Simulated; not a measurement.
Runs of the program on InAs. It takes space group F-43m (No. 216, cubic). Conventional cell: a = 6.036 Å, b = 6.036 Å, c = 6.036 Å, α = 90.00°, β = 90.00°, γ = 90.00°. In (site symmetry -43m) has 4 As at 2.61 Å as nearest neighbours. As (site symmetry -43m) is surrounded by 4 In at 2.61 Å.

```tsv
task	level	potentials or basis	spin	cell	k mesh	cutoff (eV)	smearing	gap on the mesh (eV)	pressure (GPa)
band structure	PBE	all-electron LAPW, scalar-relativistic	off	as given	8 × 8 × 8	283	fermi-dirac 0.05 eV	-	4.3
single point	PBE	all-electron LAPW, scalar-relativistic	off	as given	8 × 8 × 8	283	gaussian 0.018 eV	none	4.3
band structure	BLYP	all-electron LAPW, scalar-relativistic	off	as given	8 × 8 × 8	283	fermi-dirac 0.05 eV	-	(a)
band structure	LDA	all-electron LAPW, relativistic spinors	SOC, no magnetisation	as given	6 × 6 × 6	283	fermi-dirac 0.05 eV	-	-0.3
single point	PBE	all-electron LAPW, scalar-relativistic	off	as given	8 × 8 × 8	283	gaussian 0.017 eV	none	4.3
relaxation of cell and atoms	PBE	all-electron LAPW, scalar-relativistic	off	relaxed	8 × 8 × 8	-	fermi-dirac 0.05 eV	-	0.0
single point	PBE	all-electron LAPW, scalar-relativistic	off	as given	8 × 8 × 8	283	gaussian 0.016 eV	none	4.3
single point	PBE	all-electron LAPW, scalar-relativistic	off	as given	8 × 8 × 8	283	gaussian 0.1 eV	none	4.3
band structure	r2SCAN	all-electron LAPW, scalar-relativistic	off	as given	8 × 8 × 8	283	fermi-dirac 0.05 eV	0.28	2.3
single point	PBE	all-electron LAPW, scalar-relativistic	off	as given	8 × 8 × 8	283	gaussian 0.011 eV	none	4.3
single point	PBE	all-electron LAPW, scalar-relativistic	off	as given	8 × 8 × 8	283	gaussian 0.024 eV	none	4.3
single point	PBE	all-electron LAPW, scalar-relativistic	off	as given	8 × 8 × 8	283	gaussian 0.026 eV	none	4.3
```

Alike in all rows: basis error allowed 0.001 eV/atom.

Question: Estimate the missing entries.

Answer: (a) 7.5.

Caveats: this crystal is a semiconductor, whose small gap the functional closes, so the metal is an error of the method (some runs); spin-orbit coupling is left out, which moves the levels of the heavy elements (some runs); the k mesh is thin for a metal, which can move the energy by tens of meV per atom (some runs).

A k mesh can miss the band edges, and rows without SOC leave out spin-orbit coupling on As, In.

A gap of «none» marks a metal or a gap under the smearing width.

Wall time of the runs with 2 atoms in the input: PBE single point (7 runs), 15 to 18 s each; PBE band structure, 23 s; BLYP band structure, 24 s; r2SCAN band structure, 31 s; PBE cell relaxation, 54 s; LDA band structure with spin-orbit coupling, 89 s. They ran on one thread of Arm Neoverse V1. Launch command: `dft run input.yaml --threads 1 --pin off --max-ram 3072MiB --backend cpu --events-out ev --progress --plain --runs-dir out`. Each time covers all that its run computed. The hosts were shared, and the program was a development build.
